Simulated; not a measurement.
**SnS2 — Sn-119 Mössbauer parameters**

Cell: a COD entry, taken as it stands.

```
Sn S
1.0
     3.60500    0.00000    0.00000
    -1.80250    3.12202    0.00000
     0.00000    0.00000    5.46000
Sn S
1 2
Direct
  0.00000 0.00000 0.00000
  0.66667 0.33333 0.72900
  0.33333 0.66667 0.27100
```

Sites (sets of like atoms) are named by element and the number of their first atom in this list.

All values are calculated (DFT, PBE, plane waves and PAW, scalar-relativistic, 420 eV cutoff, Γ-centred 14×14×8 k-points, Fermi–Dirac smearing 0.02 eV), not measured.

Isomer shifts (against SnO₂) follow from the electron density at the nucleus, δ = α(ρ − ρ₀), with α = 0.099 mm s⁻¹ a₀³ and ρ₀ = 183191.44 a₀⁻³ from a line fitted to 8 measured compounds at this level of theory (rms miss 0.12 mm/s). ΔE_Q = ½eQV_zz(1 + η²/3)^½ with Q = -0.132 b for the 23.9 keV state.

Problem. Give the isomer shift and quadrupole splitting of each Sn site.

Solution. 

| site | atoms | first shell | ρ − ρ₀ (a₀⁻³) | δ (mm/s) | ΔE_Q (mm/s) | η |
| --- | --- | --- | --- | --- | --- | --- |
| Sn | 1 | 6 S at 2.55 Å | 10.7 | 1.06 | -0.07 | 0.00 |

The shift of Sn is between ionic Sn(IV) and covalent tin.

At this cell the PBE pressure is 8 GPa, so with PBE the cell would grow if it were relaxed. Without spin–orbit coupling (the program notes it for Sn) the gradients can shift by some per cent, and by up to a factor of two, as the program warns.

Hardware: 1 thread of Intel Xeon 6975P-C (Granite Rapids) (x86_64; 16 cores open to the job, memory cap 3.0 GiB, no GPU), a shared host with a load of 0.6 a core. Wall time 6.8 s, CPU time 6.8 s, peak memory 0.55 GiB.
